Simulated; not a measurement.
# SrTe: a sweep of LAPW's basis error target

How much do the results for SrTe depend on LAPW's basis error target?

Program: an electronic-structure code. Level of theory: DFT, PBE, all-electron LAPW, scalar-relativistic. These are calculated values, not measurements.

**1. The starting structure**

Symmetry: Fm-3m, No. 225, cubic system. The conventional cell has a = 6.712 Å, b = 6.712 Å, c = 6.712 Å, α = 90.00°, β = 90.00°, γ = 90.00°. Sr (site symmetry m-3m) is surrounded by 6 Te at 3.36 Å. Around Te (site symmetry m-3m) lie 6 Sr at 3.36 Å.

Structure file:

```
CELL_PARAMETERS angstrom
0.00000 3.35584 3.35584
3.35584 0.00000 3.35584
3.35584 3.35584 0.00000
ATOMIC_POSITIONS crystal
Sr 0.00000 0.00000 0.00000
Te 0.50000 0.50000 0.50000
```

Structure from a Materials Project entry, not relaxed further.

Atoms are numbered in the order of the input: Sr1, Te2.

**2. With basis error target 0.03 eV/atom**

input.yaml

```yaml
crystal:
  lattice:
    - [0.0, 3.3558353104, 3.3558353104]
    - [3.3558353104, 0.0, 3.3558353104]
    - [3.3558353104, 3.3558353104, 0.0]
  atoms:
    - { symbol: Sr, position: [0.0, 0.0, 0.0] }
    - { symbol: Te, position: [0.5, 0.5, 0.5] }
kpoints:
  mp_grid: { grid: [7, 7, 7] }
scf:
  occupations: { method: fermi_dirac, width: 0.01 }
hamiltonian:
  xc: pbe
  pseudopotentials: { kind: all_electron, lapw: { basis_error: 0.03 } }
output:
  forces: true
  stress: true
  eigenvalues: true
```

On the command line:

```
$ dft run input.yaml --threads 1 --pin off --max-ram 2048MiB --backend cpu --events-out ev --progress --plain --runs-dir out
```

The program printed (excerpt; [...] marks lines left out):

```text
LAPW: plane waves up to 4.681 Å⁻¹, error target 3.0e-2 eV per atom; small_component_spin mean_spin; Sr in spheres of 1.659 Å, 20 of its electrons in bands, Dirac shells []; Te in spheres of 1.697 Å, 24 of its electrons in bands, Dirac shells []
[...]
Pseudopotentials: kind: all_electron
Pseudopotential: Sr, LAPW, valence charge 20, Koelling and Harmon's equation, gaussian nucleus
Pseudopotential: Te, LAPW, valence charge 24, Koelling and Harmon's equation, gaussian nucleus
Functional definition: PBE
[...]
Crystal: 2 atoms, lattice volume = 75.584 Å³
Basis set: ecut = 83.46697514339104 eV, 137 PW (Γ), exchange–correlation at level 2
Bands: 27, of which v1, the nominal top of the filled ones, is band 22 counted from 1 (21 counted from 0)
Symmetry: 48 space group operations
Space group: Fm-3m (ITA 225), of the structure as read, at distance tolerance 4.2e-5 Å
k-points: 20 of 343
[...]
SCF iter   1: F=—  HF=-271407.028953 eV  |F-HF|=—  |Δ(HF+E_count)|=         —  Δρ=1.53e-2  dr2=4.59e-1  ethr=1.04e-3  ⟨swp⟩=2.1  Hψ=3303  notcnv=0
[...]
SCF iter   7: F=-271406.952489 eV  HF=-271406.952489 eV  |F-HF|=1.57e-9  |Δ(HF+E_count)|=   3.68e-7  Δρ=1.50e-6  dr2=1.66e-9  ethr=4.66e-11  ⟨swp⟩=3.0  Hψ=1743  notcnv=0
[...]
SCF converged after 7 iterations
Free energy (F): -271406.952489 eV
[...]
E sigma→0 (E₀):  -271406.952489 eV
Fermi energy:    8.924781 eV
[...]
--- Forces (eV/Å), atoms counted from 1 ---
  atom   1  Sr     0.00000000    -0.00000000    -0.00000000
  atom   2  Te     0.00000000    -0.00000000     0.00000000
[...]
--- Stress (GPa, compression-positive) ---
        0.172342       0.000000       0.000000
        0.000000       0.172342       0.000000
        0.000000       0.000000       0.172342
  P = ⅓ Tr σ = 0.1723 GPa (1.723 kbar)
--- Band table (eV; the first three rows and the last of 20) ---
[...]
```

Wall time 2.5 s (1 thread, shared host).

This run gives: pressure 0.17 GPa; gap on the k mesh 1.83 eV (an odd mesh misses the zone boundary).

**3. With basis error target 0.01 eV/atom**

Changes to input.yaml since step 2:

```diff
@@ -14,3 +14,3 @@
   xc: pbe
-  pseudopotentials: { kind: all_electron, lapw: { basis_error: 0.03 } }
+  pseudopotentials: { kind: all_electron, lapw: { basis_error: 0.01 } }
 output:
```

On the command line:

```
$ dft run input.yaml --threads 1 --pin off --max-ram 2048MiB --backend cpu --events-out ev --progress --plain --runs-dir out
```

The program printed (excerpt; [...] marks lines left out):

```text
LAPW: plane waves up to 5.130 Å⁻¹, error target 1.0e-2 eV per atom; small_component_spin mean_spin; Sr in spheres of 1.651 Å, 20 of its electrons in bands, Dirac shells []; Te in spheres of 1.705 Å, 24 of its electrons in bands, Dirac shells []
[...]
[... 4 set-up lines as earlier in the session ...]
[...]
Crystal: 2 atoms, lattice volume = 75.584 Å³
Basis set: ecut = 100.24924924516425 eV, 169 PW (Γ), exchange–correlation at level 2
Bands: 27, of which v1, the nominal top of the filled ones, is band 22 counted from 1 (21 counted from 0)
[... 2 set-up lines as earlier in the session ...]
k-points: 20 of 343
[...]
SCF iter   1: F=—  HF=-271407.041413 eV  |F-HF|=—  |Δ(HF+E_count)|=         —  Δρ=1.52e-2  dr2=4.56e-1  ethr=1.03e-3  ⟨swp⟩=2.2  Hψ=3307  notcnv=0
[...]
SCF iter   7: F=-271406.964575 eV  HF=-271406.964575 eV  |F-HF|=4.66e-10  |Δ(HF+E_count)|=   1.10e-7  Δρ=1.50e-6  dr2=1.64e-9  ethr=4.70e-11  ⟨swp⟩=3.0  Hψ=1736  notcnv=0
[...]
SCF converged after 7 iterations
Free energy (F): -271406.964575 eV
[...]
E sigma→0 (E₀):  -271406.964575 eV
Fermi energy:    8.924192 eV
[...]
--- Forces (eV/Å), atoms counted from 1 ---
  atom   1  Sr    -0.00000000     0.00000000    -0.00000000
  atom   2  Te     0.00000000    -0.00000000     0.00000000
[...]
--- Stress (GPa, compression-positive) ---
        0.125267       0.000000       0.000000
        0.000000       0.125267       0.000000
        0.000000       0.000000       0.125267
  P = ⅓ Tr σ = 0.1253 GPa (1.253 kbar)
--- Band table (eV; the first three rows and the last of 20) ---
[...]
```

It took 3.2 s on 1 thread, shared host.

This run gives: pressure 0.13 GPa; gap on the k mesh 1.83 eV (an odd mesh misses the zone boundary).

**4. With basis error target 0.003 eV/atom**

Changes to input.yaml since step 3:

```diff
@@ -14,3 +14,3 @@
   xc: pbe
-  pseudopotentials: { kind: all_electron, lapw: { basis_error: 0.01 } }
+  pseudopotentials: { kind: all_electron, lapw: { basis_error: 0.003 } }
 output:
```

On the command line:

```
$ dft run input.yaml --threads 1 --pin off --max-ram 2048MiB --backend cpu --events-out ev --progress --plain --runs-dir out
```

The program printed (excerpt; [...] marks lines left out):

```text
LAPW: plane waves up to 5.610 Å⁻¹, error target 3.0e-3 eV per atom; small_component_spin mean_spin; Sr in spheres of 1.643 Å, 20 of its electrons in bands, Dirac shells []; Te in spheres of 1.713 Å, 24 of its electrons in bands, Dirac shells []
[...]
[... 4 set-up lines as earlier in the session ...]
[...]
Crystal: 2 atoms, lattice volume = 75.584 Å³
Basis set: ecut = 119.89294202982629 eV, 229 PW (Γ), exchange–correlation at level 2
Bands: 27, of which v1, the nominal top of the filled ones, is band 22 counted from 1 (21 counted from 0)
[... 2 set-up lines as earlier in the session ...]
k-points: 20 of 343
[...]
SCF iter   1: F=—  HF=-271407.045866 eV  |F-HF|=—  |Δ(HF+E_count)|=         —  Δρ=1.52e-2  dr2=4.52e-1  ethr=1.03e-3  ⟨swp⟩=2.2  Hψ=3314  notcnv=0
[...]
SCF iter   7: F=-271406.968924 eV  HF=-271406.968924 eV  |F-HF|=1.16e-10  |Δ(HF+E_count)|=   7.07e-8  Δρ=1.52e-6  dr2=1.68e-9  ethr=4.63e-11  ⟨swp⟩=3.0  Hψ=1757  notcnv=0
[...]
SCF converged after 7 iterations
Free energy (F): -271406.968924 eV
[...]
E sigma→0 (E₀):  -271406.968924 eV
Fermi energy:    8.924024 eV
[...]
--- Forces (eV/Å), atoms counted from 1 ---
  atom   1  Sr    -0.00000000     0.00000000     0.00000000
  atom   2  Te    -0.00000000     0.00000000     0.00000000
[...]
--- Stress (GPa, compression-positive) ---
        0.108724       0.000000      -0.000000
        0.000000       0.108724       0.000000
       -0.000000       0.000000       0.108724
  P = ⅓ Tr σ = 0.1087 GPa (1.087 kbar)
--- Band table (eV; the first three rows and the last of 20) ---
[...]
```

Run time: 2.8 s. Hardware: 1 thread, shared host.

This run gives: pressure 0.11 GPa; gap on the k mesh 1.83 eV (an odd mesh misses the zone boundary).

**5. With basis error target 0.0001 eV/atom**

Changes to input.yaml since step 4:

```diff
@@ -14,3 +14,3 @@
   xc: pbe
-  pseudopotentials: { kind: all_electron, lapw: { basis_error: 0.003 } }
+  pseudopotentials: { kind: all_electron, lapw: { basis_error: 0.0001 } }
 output:
```

On the command line:

```
$ dft run input.yaml --threads 1 --pin off --max-ram 2048MiB --backend cpu --events-out ev --progress --plain --runs-dir out
```

The program printed (excerpt; [...] marks lines left out):

```text
LAPW: plane waves up to 6.902 Å⁻¹, error target 1.0e-4 eV per atom; small_component_spin mean_spin; Sr in spheres of 1.627 Å, 26 of its electrons in bands, Dirac shells []; Te in spheres of 1.729 Å, 24 of its electrons in bands, Dirac shells []
[...]
[... 1 set-up line as earlier in the session ...]
Pseudopotential: Sr, LAPW, valence charge 26, Koelling and Harmon's equation, gaussian nucleus
[... 2 set-up lines as earlier in the session ...]
[...]
Crystal: 2 atoms, lattice volume = 75.584 Å³
Basis set: ecut = 181.5186041759039 eV, 411 PW (Γ), exchange–correlation at level 2
Bands: 30, of which v1, the nominal top of the filled ones, is band 25 counted from 1 (24 counted from 0)
[... 2 set-up lines as earlier in the session ...]
k-points: 20 of 343
[...]
SCF iter   1: F=—  HF=-271407.047589 eV  |F-HF|=—  |Δ(HF+E_count)|=         —  Δρ=1.52e-2  dr2=4.44e-1  ethr=8.88e-4  ⟨swp⟩=2.4  Hψ=3565  notcnv=0
[...]
the basis was enlarged: its passes take 893.1 KiB over the memory plan, 1 of 1 planned eigensolver slots
[...]
SCF iter   7: F=-271406.970682 eV  HF=-271406.970682 eV  |F-HF|=8.73e-10  |Δ(HF+E_count)|=   1.15e-7  Δρ=1.55e-6  dr2=1.76e-9  ethr=3.93e-11  ⟨swp⟩=3.0  Hψ=1931  notcnv=0
[...]
SCF converged after 7 iterations
Free energy (F): -271406.970682 eV
[...]
E sigma→0 (E₀):  -271406.970682 eV
Fermi energy:    8.923985 eV
[...]
--- Forces (eV/Å), atoms counted from 1 ---
  atom   1  Sr     0.00000000    -0.00000000    -0.00000000
  atom   2  Te    -0.00000000     0.00000000    -0.00000000
[...]
--- Stress (GPa, compression-positive) ---
        0.102633       0.000000       0.000000
        0.000000       0.102633       0.000000
        0.000000       0.000000       0.102633
  P = ⅓ Tr σ = 0.1026 GPa (1.026 kbar)
--- Band table (eV; the first three rows and the last of 20) ---
[...]
```

Wall time 6 s (1 thread, shared host).

Result: pressure 0.10 GPa; gap on the k mesh 1.83 eV (an odd mesh misses the zone boundary).

**6. All runs together**

| basis error target (eV/atom) | energy from the last row (meV/atom) | pressure (GPa) | gap on the k mesh (eV) | SCF cycles, all passes | time |
| --- | --- | --- | --- | --- | --- |
| 0.03 | 9.10 | 0.17 | 1.83 | 7 | 2.5 s |
| 0.01 | 3.05 | 0.13 | 1.83 | 7 | 3.2 s |
| 0.003 | 0.88 | 0.11 | 1.83 | 7 | 2.8 s |
| 0.0001 | 0.00 | 0.10 | 1.83 | 7 | 6 s |

Energies are those extrapolated to zero smearing.

**7. Summary of results**

```
                              quantity                     value
energy error of the loosest run (LAPW)              9.1 meV/atom
                within 1 meV/atom from  basis error target 0.003
    pressure, lowest to highest (LAPW)          0.10 to 0.17 GPa
               gap, in all runs (LAPW)                   1.83 eV
```

In words: At the loosest setting in the table the energy misses the tightest run by 9.1 meV/atom; from basis error target 0.003 on, all lie within 1 meV/atom of it. The energy falls at every step, as a growing basis should make it. The pressure spans 0.07 GPa (LAPW). The tightest run took 6 s against 2.5 s for the loosest. Spin-orbit coupling is left out, though the cell holds Te; in elements this heavy it can shift bands and gaps by tenths of an eV.

These are semilocal Kohn-Sham gaps, which aren't the measured quantity. Such gaps usually fall short of the measured ones; spin-orbit coupling, left out here, narrows gaps with Te, so the two errors partly cancel.
